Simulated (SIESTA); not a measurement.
Write an ASE script for SIESTA 5.4.2 that does the following.

```yaml
Task: relaxation of cell and atoms
Functional: BLYP
Potentials_or_basis: PseudoDojo 0.4 standard (PBE files)
Basis: DZP (energy shift 0.003 Ry; two zetas on semicore shells)
Grid_cutoff: 800 Ry
Energy_shift: 0.003 Ry
k_mesh: 6 × 6 × 6
Occupations: fermi-dirac, width 0.05 eV
Spin: no spin polarisation
force_tolerance: 0.02 eV/Å
```

The structure of TiAu lies in TiAu.xyz:

```xyz
2
Lattice="3.2540000000 0.0000000000 0.0000000000 0.0000000000 3.2540000000 0.0000000000 0.0000000000 0.0000000000 3.2540000000" Properties=species:S:1:pos:R:3 pbc="T T T"
Au     0.0000000000      0.0000000000      0.0000000000
Ti     1.6270000000      1.6270000000      1.6270000000
```

Measurements of this composition are mostly on another form, of space group No. 51.

One way to write it, as run:

run.py

```python
from ase.io import read
from ase.calculators.siesta import Siesta
from ase.units import Ry, GPa
from ase.optimize import BFGS
from ase.filters import FrechetCellFilter

atoms = read("TiAu.xyz")

fdf = {
    'SCFMustConverge': False,
    'OccupationFunction': 'FD',
    'ElectronicTemperature': '0.05 eV',
    'MaxSCFIterations': '120',
    'SCF.Mixer.Method': 'Pulay',
    'SCF.Mixer.Weight': '0.25',
    'SCF.Mixer.History': '8',
    'SCF.DM.Tolerance': '5.0e-05',
    'SCF.H.Tolerance': '1.0e-03 eV',
    'WriteForces': 'true',
    'Charge.Mulliken': 'end',
    'PAO.Basis': ['Au.1 5', 'n=5 0 2', '  2.662 0.000', 'n=6 0 2', '  6.996 0.000', 'n=5 1 2', '  3.176 0.000', 'n=6 1 1', '  6.996', 'n=5 2 2', '  5.524 0.000', 'Ti.2 5', 'n=3 0 2', '  3.151 0.000', 'n=4 0 2', '  8.616 0.000', 'n=3 1 2', '  3.575 0.000', 'n=4 1 1', '  8.616', 'n=3 2 2', '  6.304 0.000'],
}
calc = Siesta(
    label="TiAu",
    command="siesta < PREFIX.fdf > PREFIX.out",
    pseudo_path="pseudos",
    pseudo_qualifier="",
    xc=('GGA', 'BLYP'),
    basis_set="DZP",
    mesh_cutoff=800 * Ry,
    energy_shift=0.003 * Ry,
    kpts=[6, 6, 6],
    spin="non-polarized",
    fdf_arguments=fdf,
)
atoms.calc = calc

opt = BFGS(FrechetCellFilter(atoms), trajectory="relax.traj")
converged = opt.run(fmax=0.02, steps=40)
print("converged:", converged)
print("cell (A):", atoms.cell.cellpar().round(5))
print("scaled positions:")
print(atoms.get_scaled_positions().round(6))
print(f"energy = {atoms.get_potential_energy():.6f} eV")
free = atoms.get_potential_energy(force_consistent=True)
print(f"free energy = {free:.6f} eV")
print("forces (eV/A):")
print(atoms.get_forces(apply_constraint=False).round(6))
print("stress (GPa, Voigt order, tension positive):", (atoms.get_stress() / GPa).round(4))
```

Potentials or basis: PseudoDojo 0.4 standard (PBE files), DZP (energy shift 0.003 Ry; two zetas on semicore shells).

Launch:

```console
$ python run.py
```

Results of the run:

```json
{
  "Relaxed volume": "18.27 Å³/atom",
  "Relaxed cell": "a = 3.318 Å, b = 3.318 Å, c = 3.318 Å, α = 90.00°, β = 90.00°, γ = 90.00°",
  "Space group after relaxing (to 0.05 Å)": "Pm-3m (No. 221)",
  "Energy gained by relaxing": "24.4 meV/atom",
  "Ionic steps": "4",
  "Pressure after relaxing": "0.0 GPa",
  "Band gap on the k mesh": "none (metal or under the smearing width)"
}
```

Caveat: short orbitals over semicore shells can move pressures by several GPa; the potentials were made for another functional, which shifts forces and pressure; the basis of atomic orbitals isn't converged, which shifts pressures, moduli and gaps.

Run time: 3.7 min on 1 thread of Intel(R) Xeon(R) Platinum 8375C CPU @ 2.90GHz (Ice Lake) (shared host), peak memory 0.36 GiB.
